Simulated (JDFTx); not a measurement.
Crystal: SnS.

```
Sn S
1.0
     2.07400   -5.74000    0.00000
     2.07400    5.74000    0.00000
     0.00000    0.00000    4.17700
Sn S
2 2
Direct
  0.12000 0.88000 0.75000
  0.88000 0.12000 0.25000
  0.34900 0.65100 0.75000
  0.65100 0.34900 0.25000
```

Measurements of this composition are mostly on another form, of space group No. 62.

Base run:

```yaml
Program: JDFTx 1.7.0 (patched build)
Functional: PBE
Potentials_or_basis: PseudoDojo-SR-PBE-0.5-standard
Cutoff: 980 eV
Density_cutoff: 7837 eV
k_mesh: 5 × 5 × 5
Occupations: fermi-dirac, width 0.05 eV
Spin: no spin polarisation
```

Its results: band gap on the k mesh 0.99 eV, indirect (least direct gap 1.30 eV); pressure -1.3 GPa; largest force 0.390 eV/Å.

Task: The run is repeated on the same cell with these changes: functional from PBE to BLYP; k mesh from 5 × 5 × 5 to 4 × 4 × 4. What comes out?

Result: Band gap on the k mesh 0.93 eV, indirect (least direct gap 1.30 eV); pressure 3.1 GPa; largest force 0.349 eV/Å.

Several settings changed at once, so the effect can't be laid on one alone.

Caveats: the empty levels aren't tightly converged; spin-orbit coupling is left out, which moves the levels of the heavy elements; the cell was measured hot, at 905 K; an odd mesh through Γ misses points on the zone boundary, where band edges often lie (some runs); the potentials were made for another functional, which shifts forces and pressure (some runs).

Wall times with 4 atoms in the input: PBE single point, 1.8 min on one thread of AMD EPYC 9R45 (Zen 5); BLYP single point, 4.5 min on one thread of Arm Neoverse V1. Launch command: `jdftx -c 1 -i SnS.in -o SnS.out`. Each time covers all that its run computed. The hosts were shared with other jobs.
